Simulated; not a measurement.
Debugging a relaxation of cell and ions of TiO2, space group P3_121 (Python API).

`vcrelax_tio2.py`:
```python
"""Relax cell and ions of TiO2."""

from collections import Counter
from collections import defaultdict
import logging
import sys

import dft as az
from ase import Atoms
import matplotlib.pyplot as plt
import numpy as np

logging.basicConfig(stream=sys.stdout, format="%(name)s: %(message)s")
log = logging.getLogger("run")
log.setLevel(logging.INFO)

params = {
    "kmesh": (4, 4, 3),
    "ecut": 550,
    "smearing": "fixed",
    "functional": "PBEsol",
    "fmax": 0.005,
}

def edges_and_angles(cell):
    cell = np.asarray(cell)
    a, b, c = np.linalg.norm(cell, axis=1)
    cosines = cell[1] @ cell[2] / (b * c), cell[0] @ cell[2] / (a * c), cell[0] @ cell[1] / (a * b)
    return (a, b, c, *np.degrees(np.arccos(cosines)))

atoms = Atoms(
    ["Ti", "Ti", "Ti", "O", "O", "O", "O", "O", "O"],
    scaled_positions=[
        [0.453, 0.0, 1 / 3],
        [0.0, 0.453, 2 / 3],
        [0.547, 0.547, 0.0],
        [0.408, 0.303, 0.215],
        [0.697, 0.105, 0.548333],
        [0.895, 0.592, 0.881667],
        [0.303, 0.408, 0.785],
        [0.105, 0.697, 0.451667],
        [0.592, 0.895, 0.118333],
    ],
    cell=[
        [5.291, 0.0, 0.0],
        [-2.6455, 4.58214, 0.0],
        [0.0, 0.0, 6.133],
    ],
    pbc=True,
)
structure = az.Crystal.from_ase(atoms)

# a pressure is positive in compression
job = structure.calculation()
job = job.kpoints(*params["kmesh"])
job = job.basis(params["ecut"])
job = job.occupations(params["smearing"])
job = job.functional(params["functional"])
job = job.relax(force_tolerance=params["fmax"], max_steps=30, nsw=0.05, pressure=20 * az.kbar)
job = job.density_of_states(energy_step=0.05, projected=True)
steps = []


def collect(event):
    if event["event"] == "relax_step":
        steps.append(event["data"])


result = job.session().plan().execute(on_event=collect)
summary = result.report
log.info("step   energy (eV)     max comp. (eV/A)   P (GPa)  SCF")
for s in steps:
    log.info(f"{s['step']:4d} {s['lagrangian_ev']:15.5f} {s['allowed_force_max_ev_ang']:12.4f} {s['pressure_gpa']:10.3f} {s['n_scf']:5d}")

first, last = steps[0], steps[-1]
symbols = [site.symbol for site in result.lattice.sites]
log.info(f"energy gained {first['lagrangian_ev'] - last['lagrangian_ev']:.4f} eV in {len(steps) - 1} steps")
for label, vectors in (("before", first["cell_ang"]), ("after", result.lattice.cell_ang)):
    print(label, "a b c (A) {:.4f} {:.4f} {:.4f}  angles {:.2f} {:.2f} {:.2f}".format(*edges_and_angles(vectors)), f" V = {abs(np.linalg.det(vectors)):.3f} A^3")
print("final stress xx yy zz (GPa, compression positive):", np.round(np.diag(summary["stress_gpa"]), 3) + 0.0)

change = np.array(last["positions_ang"]) @ np.linalg.inv(last["cell_ang"]) - np.array(first["positions_ang"]) @ np.linalg.inv(first["cell_ang"])
moved = np.linalg.norm(change @ np.array(last["cell_ang"]), axis=1)
print("displacement within the cell, strain taken out (A):", " ".join(f"{s}:{d:.3f}" for s, d in zip(symbols, moved)))

fig, (top, bottom) = plt.subplots(2, 1, sharex=True, figsize=(4.5, 4))
top.plot([s["lagrangian_ev"] - last["lagrangian_ev"] for s in steps], "o-")
top.set_ylabel("E - E(final) (eV)")
bottom.semilogy([max(s["allowed_force_max_ev_ang"], 1e-6) for s in steps], "s-")
bottom.set(xlabel="step", ylabel="largest force (eV/A)")
fig.tight_layout()
fig.savefig("relax.png", dpi=100)

energy = summary["free_energy_ev"]
log.info("TiO2: {:.6f} eV = {:.6f} Ry = {:.6f} Ha".format(energy, energy / 13.605693, energy / 27.211386))
log.info("Fermi level {:.4f} eV, {} k-points, {} symmetry operations".format(summary["fermi_energy_ev"], summary["n_kpoints"], summary["n_symmetry_ops"]))

dos = result.density_of_states()
energy = np.asarray(dos.energies_ev) - dos.fermi_ev
projected = result.projected_density_of_states()
by_shell = defaultdict(float)
for site in projected.sites:
    for shell in site.shells:
        for part in shell.curves:
            by_shell[f"{site.species} {'spdf'[shell.l]}"] += np.sum(part.g_bin_mean_per_ev, axis=0)
log.info("E - E_F  " + " ".join(f"{name:>7s}" for name in by_shell))
for e in np.arange(-6, 6 + 0.1, 1.0):
    log.info(f"{e:7.1f}  " + " ".join(f"{np.interp(e, energy, curve):7.3f}" for curve in by_shell.values()))

told = Counter((n["data"]["severity"], n["data"]["kind"]) for n in result.notices if n["event"] == "notice")
for (severity, kind), count in sorted(told.items()):
    log.info(f"{severity:8s} {kind} x{count}")
```

```console
$ python vcrelax_tio2.py
Traceback (most recent call last):
  File "vcrelax_tio2.py", line 59, in <module>
    job = job.relax(force_tolerance=params["fmax"], max_steps=30, nsw=0.05, pressure=20 * az.kbar)
TypeError: RelaxStep.relax() got an unexpected keyword argument 'nsw'
$ echo $?
1
```

Find the fault and give the corrected script.

The fault: the step has no keyword nsw; its name for that setting is max_steps, and without it the default holds. Mended:

```diff
--- before
+++ after
@@ -58,3 +58,3 @@
 job = job.functional(params["functional"])
-job = job.relax(force_tolerance=params["fmax"], max_steps=30, nsw=0.05, pressure=20 * az.kbar)
+job = job.relax(force_tolerance=params["fmax"], max_steps=30, pressure=20 * az.kbar)
 job = job.density_of_states(energy_step=0.05, projected=True)
```

The mended script runs so:

```console
$ python vcrelax_tio2.py
DeckWarning: the atoms were moved onto the symmetric positions of the space group found under crystal.symmetry.tolerance 1.0e-5 (fractional; no operation is sought that the atoms, as they stand in a round, miss by more than twice it, and no atom is moved by [...]
run: step   energy (eV)     max comp. (eV/A)   P (GPa)  SCF
run:    1    -10797.92892       2.0854      3.296     8
run:    2    -10798.19412       1.5044      2.451     7
run:    3    -10798.38016       0.2183      4.586     7
run:    4    -10798.39455       0.0930      0.603     7
run:    5    -10798.35792       0.0336      2.023     6
run:    6    -10798.35948       0.0139      2.011     6
run:    7    -10798.36234       0.0005      2.007     6
run:    8    -10798.36128       0.0006      2.008     6
run: energy gained 0.4324 eV in 7 steps
before a b c (A) 5.2910 5.2910 6.1330  angles 90.00 90.00 120.00  V = 148.689 A^3
after a b c (A) 5.2873 5.2873 5.7866  angles 90.00 90.00 120.00  V = 140.097 A^3
final stress xx yy zz (GPa, compression positive): [2.008 2.008 2.007]
displacement within the cell, strain taken out (A): Ti:0.043 Ti:0.043 Ti:0.043 O:0.143 O:0.143 O:0.143 O:0.143 O:0.143 O:0.143
run: TiO2: -10798.361284 eV = -793.664923 Ry = -396.832461 Ha
run: Fermi level 2.8351 eV, 9 k-points, 6 symmetry operations
run: E - E_F     Ti s    Ti p    Ti d     O s     O p
run:    -6.0    0.000   0.000   0.000   0.000   0.000
run:    -5.0    0.000   0.000   0.000   0.000   0.000
run:    -4.0    0.000   0.000   0.000   0.000   0.000
run:    -3.0    0.248   0.012   1.227   0.012   2.935
run:    -2.0    0.045   0.044   0.737   0.021   3.378
run:    -1.0    0.017   0.038   0.522   0.052   3.893
run:     0.0    0.000   0.000   0.001   0.000   0.116
run:     1.0    0.000   0.000   0.000   0.000   0.000
run:     2.0    0.000   0.000   0.000   0.000   0.000
run:     3.0    0.000   0.000   0.000   0.000   0.000
run:     4.0    0.027   0.002   5.519   0.076   0.352
run:     5.0    0.033   0.009   5.519   0.203   1.167
run:     6.0    0.114   0.019   8.203   0.352   2.806
run: audit    band_cg_iterations x8
run: audit    cell_relax_basis_refresh x1
run: audit    preconditioner_resolved x8
run: audit    relaxation_kept_its_symmetry x1
```
(Warnings from the package without file and line, shortened.)

Notes:
- Total energies depend on the potentials; only differences at equal settings carry meaning. A total without «per atom» is that of the cell as typed.
- The run is spin-unpolarised.
- Along an axis with an odd division the mesh misses the point at one half; a gap read on a finite mesh is an upper bound on this functional's gap.
- Semilocal gaps usually lie well under measured ones.
- Part of the cell is held or a pressure is applied, so the end point needn't be the zero-pressure lattice.
- At a fixed pressure a relaxation lowers the enthalpy F + PV, while F alone can rise.
- With fixed filling the reported Fermi level is the top filled level among the k-points of the SCF.
- The zero of the levels is a convention of the potentials, so an absolute Fermi energy is no work function.
- Projections exist only for the shells that the potentials hold, some of them semicore, and samples at single energies can miss narrow peaks.
- Energies along a relaxation are free energies. Rows at an unchanged volume are solved on a plane-wave basis chosen afresh for that cell, so the energy jumps there and such rows are no steps of the walk.
- Symmetry holds the cell in this phase, whether or not it is the stable one at this pressure.
- The crystal has a gap of about 3.76 eV on the mesh; bins of finite width blur the band edges.
- The structure is a deposited one; some such entries were measured under pressure or heat, so a shift against it needn't be the functional's error alone.
- The computed bands are complete only to about 5.7 eV above the Fermi level; beyond that the density of states is undercounted.
- The whole script took 59 s on 1 thread of Arm Neoverse V1 (shared host), peak memory 0.53 GiB.
